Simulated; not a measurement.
**ScCu: two-dimensional strain map**

Level of theory: DFT PBEsol, scalar-relativistic, plane waves, PAW. Cutoff 420 eV, Γ-centred 14×14×14 k-points, Gaussian smearing of 0.15 eV. No spin polarisation. Energies are free energies at this smearing, counted from the undisturbed cell; pressure is positive in compression.

The starting cell (as given, not relaxed at this level; it stands at -3.9 GPa, and it needn't be the usual structure):

```
CELL_PARAMETERS angstrom
3.25600 0.00000 0.00000
0.00000 3.25600 0.00000
0.00000 0.00000 3.25600
ATOMIC_POSITIONS crystal
Sc 0.50000 0.50000 0.50000
Cu 0.00000 0.00000 0.00000
```

The cell is strained by p along both x and y and by q along z, fractional coordinates fixed. Points are written (p, q).

Energy above the undisturbed cell in meV/atom (a dash: not computed):

| p \ q | -0.030 | -0.015 | 0.000 | 0.015 | 0.030 |
| --- | --- | --- | --- | --- | --- |
| -0.030 | 3.0 | -3.1 | -5.7 | -4.8 | -0.8 |
| -0.015 | -7.1 | -9.2 | -7.9 | -3.4 | 4.0 |
| 0.000 | -6.4 | -4.8 | 0.0 | 7.7 | 18.2 |
| 0.015 | 4.3 | 9.1 | 16.9 | 27.6 | 40.8 |
| 0.030 | 23.9 | 31.4 | 42.0 | 55.3 | 70.9 |

Pressure in GPa:

```csv
p \ q,-0.030,-0.015,0.000,0.015,0.030
-0.030,5.2,3.5,1.8,0.2,-1.2
-0.015,1.8,0.2,-1.2,-2.6,-3.8
0.000,-1.2,-2.6,-3.9,-5.1,-6.1
0.015,-3.8,-5.0,-6.2,-7.2,-8.1
0.030,-6.1,-7.1,-8.1,-9.0,-9.8
```

Cost: 24 of the runs behind this (PBEsol single point; inputs of 2 atoms) took 2.1 to 10 s of wall time each (median 7.3 s), on one thread of Arm Neoverse V2 or Intel Xeon 6975P-C (Granite Rapids). Launch command: `dft run input.yaml --threads 1 --pin off --max-ram 2560MiB --backend cpu --events-out ev --progress --plain --runs-dir out`. The hosts were shared, so the times are rough. The program was a development build.
